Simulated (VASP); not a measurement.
IrO2:

```
Ir O
1.0
     4.87572    0.00000    0.00000
     0.00000    4.87572    0.00000
     0.00000    0.00000    4.87572
Ir O
4 8
Direct
  0.50000 0.50000 0.00000
  0.50000 0.00000 0.50000
  0.00000 0.50000 0.50000
  0.00000 0.00000 0.00000
  0.15040 0.84960 0.34960
  0.84960 0.34960 0.15040
  0.34960 0.15040 0.84960
  0.65040 0.65040 0.65040
  0.84960 0.15040 0.65040
  0.15040 0.65040 0.84960
  0.65040 0.84960 0.15040
  0.34960 0.34960 0.34960
```

Measurements of this composition are mostly on another form, of space group No. 136.

Base run:

| Item | Value |
| --- | --- |
| Program | VASP 6.6.1 |
| Functional | PBEsol |
| Potentials or basis | VASP PAW PBE potentials, release 64 (Ir, O_h) |
| Cutoff | 900 eV |
| k mesh | 6 × 6 × 6 |
| Occupations | gaussian, width 0.1 eV |
| Spin | no spin polarisation |

Its results: band gap on the k mesh none (metal or under the smearing width); pressure -0.6 GPa.

**Question.** The run is repeated on the same cell with these changes: potentials or basis from VASP PAW PBE potentials, release 64 (Ir, O_h) to VASP PAW PBE potentials, release 64 (Ir, O); cutoff from 900 eV to 520 eV; occupations from gaussian, width 0.1 eV to gaussian, width 0.5 eV. What comes out?

**Answer.** Band gap on the k mesh none (metal or under the smearing width); pressure 0.9 GPa.

Caveats: the PAW data sets were made with another functional, which shifts forces and pressure a little; the cutoff is under 1.25 times the usual one of these potentials, so pressure, stress and relaxed cells hold a basis-set (Pulay) error (some runs).

Of two timed runs behind this (PBEsol single point; inputs of 12 atoms), the shorter took 66 s of wall time and the longer 2.3 min, on one MPI rank of Intel Xeon 6975P-C (Granite Rapids). Launch command: `mpirun -np 1 vasp_std > vasp.out`. The hosts were shared with other jobs, which can slow a run.
